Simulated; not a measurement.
Debugging a calculation of Ga2Se3

Someone meant to compute Ga2Se3 with PBE, plane waves and PAW and wrote this input.

```yaml
crystal:
  lattice:
    - [3.33, -5.825, 0.0]
    - [3.33, 5.825, 0.0]
    - [-2.07131, 0.0, 6.32971]
  atoms:
    - { symbol: Ga, position: [0.2131, 0.7267, 0.9967] }
    - { symbol: Ga, position: [0.7267, 0.2131, 0.4967] }
    - { symbol: Ga, position: [0.5798, 0.4202, 0.0] }
    - { symbol: Ga, position: [0.4202, 0.5798, 0.5] }
    - { symbol: Se, position: [0.6161, 0.1017, 0.1073] }
    - { symbol: Se, position: [0.1017, 0.6161, 0.6073] }
    - { symbol: Se, position: [0.2504, 0.414, 0.1116] }
    - { symbol: Se, position: [0.414, 0.2504, 0.6116] }
    - { symbol: Se, position: [0.9481, 0.7895, 0.1368] }
    - { symbol: Se, position: [0.7895, 0.9481, 0.6368] }
basis:
  ecutwfc: 90
kpoints:
  mp_grid: { grid: [6, 6, 4] }
hamiltonian:
  xc: pbe
scf:
  occupations: { method: gaussian, width: 0.02 }
  max_iter: 80
output:
  forces: true
  stress: true
  eigenvalues: true
```

Command:

```bash
dft run input.yaml --threads 2 --pin off --max-ram 5120MiB --backend cpu --events-out ev --progress --plain --runs-dir out
```

Output, shortened (HF is the Harris–Foulkes energy, dr2 the density residual in eV):

```text
Warning: basis.ecutwfc = 90 eV is below the records' recommended 420 eV, and the density's cutoff is lower with it unless basis.ecutrho_ratio is high enough to keep the records' density cutoff: compare with a run at a higher cutoff
Pseudopotential: Ga, paw, valence charge 13, recommended cutoff 420 eV (normal)
Pseudopotential: Se, paw, valence charge 16, recommended cutoff 420 eV (normal)
Crystal: 10 atoms, lattice volume = 245.558 Å³
Basis set: ecut = 90 eV, 471 PW (Γ), exchange–correlation on 48×48×48 points (8 copies of the dense FFT grid, shifted against one another)
Bands: 89, of which v1, the nominal top of the filled ones, is band 74 counted from 1 (73 counted from 0)
Symmetry: 2 space group operations
Space group: Cc (ITA 9), of the structure as read, at distance tolerance 6.3e-5 Å
k-points: 47 of 144 (time reversal used)
Initial density: superposition of atomic densities, corrected by the library's trained network
SCF iter   1: HF=-46740.300466 eV  Δρ=8.22e-1  dr2=8.90e2
SCF iter   2: HF=-46046.814207 eV  Δρ=3.55e-1  dr2=1.49e2
SCF iter   3: HF=-45896.833360 eV  Δρ=6.40e-2  dr2=2.00e1
SCF iter   4: HF=-45891.811972 eV  Δρ=2.40e-2  dr2=2.12e0
   ...
SCF iter  10: HF=-45891.241366 eV  Δρ=4.56e-5  dr2=5.37e-6
SCF iter  11: HF=-45891.241366 eV  Δρ=1.62e-5  dr2=5.13e-7
SCF iter  12: F=-45891.241366 eV  HF=-45891.241366 eV  Δρ=3.95e-6  dr2=5.75e-8
SCF 1 converged in 12 iterations: F = -45891.241366 eV  dr2 = 5.75e-8
SCF converged after 12 iterations
Free energy (F): -45891.241366 eV
E sigma→0 (E₀):  -45891.240819 eV
Entropy (-TS):   -0.001093 eV (-0.109 meV/atom)
Fermi energy:    3.260217 eV
--- Forces (eV/Å), atoms counted from 1 ---
  atom   1  Ga   -16.83999930    23.62189292    13.88681760
  atom   2  Ga   -16.83999930   -23.62189292    13.88681760
  atom   3  Ga    23.86494031     4.97018537    10.14011605
  atom   4  Ga    23.86494031    -4.97018537    10.14011605
  atom   5  Se    14.19127099   -19.16123634   -13.20901179
  atom   6  Se    14.19127099    19.16123634   -13.20901179
  atom   7  Se   -18.58865108    -3.40690373    -7.52934284
  atom   8  Se   -18.58865108     3.40690373    -7.52934284
  atom   9  Se    -2.62912252    -7.02108807    -3.29929827
  atom  10  Se    -2.62912252     7.02108807    -3.29929827
--- Stress (GPa, compression-positive) ---
       92.477642       0.000000       3.144935
        0.000000     135.470637       0.000000
        3.144935       0.000000     149.123078
  P = ⅓ Tr σ = 125.6905 GPa (1256.905 kbar)
```

Task: What is the cause?
A. Two atoms' positions swapped
B. A cutoff far under the potentials' need
C. An atom listed twice
D. Plain mixing at a large step in a long cell
E. No empty bands beside a smearing

Result: B. The plane waves can't represent the pseudo-wavefunctions. The cure is the recommended cutoff.

Mended input, as a difference (which also takes the iteration limit of the reference run):

```diff
 basis:
-  ecutwfc: 90
+  ecutwfc: 420
 scf:
-  max_iter: 80
```

The mended run converges, with a gap on the mesh of 1.20 eV, a pressure of 3.04 GPa. The faulty run's energy lay 206 eV per atom higher.

The mended run took 96 s on 2 threads of Intel(R) Xeon(R) Processor @ 2.50GHz (Skylake/Cascade Lake) (shared host), peak memory 1 GiB.